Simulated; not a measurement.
The system is BeNi.

```
Ni Be
1.0
     2.58700    0.00000    0.00000
     0.00000    2.58700    0.00000
     0.00000    0.00000    2.58700
Ni Be
1 1
Cartesian
  1.2935 1.2935 1.2935
  0.0000 0.0000 0.0000
```

The cell comes from a database or a generator and needn't be the stable form of this composition.

Base run:

```yaml
Program: an electronic-structure code
Functional: PBE
Potentials_or_basis: built-in PAW
Cutoff: "420 eV (not typed: the program's choice for these potentials)"
k_mesh: 9 × 9 × 9
Occupations: fermi-dirac, width 0.05 eV
Spin: collinear spin, ferromagnetic start
Starting_moments: "[0.2, 0.0] μB"
Fixed_moment: 0.2 μB
```

Its results: pressure 5.9 GPa; site moments Ni +0.18; Be +0.01 μB.

Task: The run is repeated on the same cell with these changes: fixed moment from 0.2 μB to 1 μB; moments at the start from [0.2, 0.0] to [1.0, 0.0]. What comes out?

Result: Pressure 12.4 GPa; site moments Ni +0.78; Be +0.08 μB.

Caveats: the total moment is fixed, so each spin has its own Fermi level; the thresholds are loose for stress.

Of two timed runs behind this (PBE single point; inputs of 2 atoms), the shorter needed 0.6 s of wall time and the longer 0.79 s, on 2 threads of Intel Xeon 6975P-C (Granite Rapids). The hosts were shared, and the program was a development build.
